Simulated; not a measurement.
## NiPt₃: a fit and a missing row

NiPt₃, Pm-3m, a = 3.824 Å. The structure is a Materials Project entry; whether it is the stable form wasn't checked. The program: PBEsol, PAW, 420 eV, Γ-centred 12×12×12 mesh on 4 atoms, Gaussian smearing 0.10 eV; collinear spin, largest moment 0.6 μB. Symmetry fixes shape and atoms, so the cell is only scaled; pressure is positive in compression.

| V (Å³/atom) | P (GPa) |
| --- | --- |
| 13.141 | 19.80 |
| 13.560 | 8.99 |
| 13.980 | 0.03 |
| 14.399 | ? |
| 14.818 | -13.50 |

Task: Take V0 = 13.980 Å³/atom, count pressures from its P0 = 0.03 GPa, fit the third-order Birch–Murnaghan form to the other rows, and predict the missing pressure.

Result: With the Eulerian strain f = ½[(V0/V)^(2/3) − 1] and y = (P − P0)/[3f(1 + 2f)^(5/2)], the form is the line y = B0 + 1.5 B0 (B0′ − 4) f. Rows (f, y): 0.02106, 282.2; 0.01027, 276.4; -0.01903, 261.1. Means f = 0.004100, y = 273.23; Σ(Δf)² = 0.0008607, ΣΔfΔy = 0.4523; the slope is their ratio. y = 271.1 + 525.4 f GPa, so B0 = 271.1 GPa and B0′ = 4 + 2 × (525.4)/(3 × 271.1) = 5.29. At V = 14.399, f = -0.00975, y = 265.98 and P = -7.38 GPa. The run gave -7.38 GPa, the same to the digits shown. Note that the largest moment runs from 0.58 to 0.70 μB along the series.

The largest moment runs from 0.58 to 0.70 μB along the series, so B0 and B0′ hold the change of the moment too.

Spin–orbit coupling is left out, which can shift energies with elements as heavy as these.

Wall-clock times with 4 atoms in the input, where recorded: PBEsol single point (7 runs), 16 to 23 s each; PBEsol cell relaxation, 84 s. They ran on one thread of Intel Xeon 6975P-C (Granite Rapids). Launch command: `dft run input.yaml --threads 1 --pin off --max-ram 2560MiB --backend cpu --events-out ev --progress --plain --runs-dir out`. Each time covers all that its run computed. The hosts were shared, so the times are rough. The program was a development build.
